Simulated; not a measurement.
A 3-atom cell of Na2Te started from a crystallographic database, relaxed with r2SCAN: the symmetry is Fm-3m (No. 225, cubic); a = 7.278 Å in the conventional setting, 32.13 Å³ an atom. Na is surrounded by 4 Te at 3.15 Å; Te is surrounded by 8 Na at 3.15 Å. One-shot G0W0@r2SCAN in a plane-wave code on a 4×4×4 mesh (contour deformation, no spin-orbit coupling), from an r2SCAN gap of 2.666 eV over the mesh points (the G0W0 gap is direct on the mesh); the number N of bands summed and the screening cutoff rise together. (Simulation; spin polarisation is off.)

```tsv
N	cutoff (eV)	1000/N	G0W0 gap (eV)
235	100	4.255	3.750
545	180	1.835	3.815
```

Question: Lay a straight line in 1000/N through these rows.

Answer: The slope is -0.0269 eV per unit of 1000/N and the intercept 3.864 eV.

Question: Predict the gap at N = 1042 (260 eV).

Answer: 3.864 + (-0.0269) × 0.960 = 3.838 eV; the run gives 3.843 eV, +0.005 eV from the line.

Question: With that run's result added, what limit do the last two rows suggest?

Answer: Their slope is (3.843 − 3.815)/(0.960 − 1.835) = -0.0320, which meets 1/N = 0 at 3.87 eV, against 3.864 eV from the first line. The slope steepens, so 1/N isn't yet asymptotic and the true limit probably lies higher still; the k mesh isn't extrapolated.

No spin-orbit coupling is included; it can move band edges with weight on the heavy atoms by tenths of an eV.

Run times: 3 timed runs behind this (inputs of 3 atoms) needed 5.1 to 15 s of wall time each, on one NVIDIA H100 GPU, with 2 threads of AMD EPYC 7R13 (Zen 3). The hosts were shared, so the times are rough. The program was a development build.
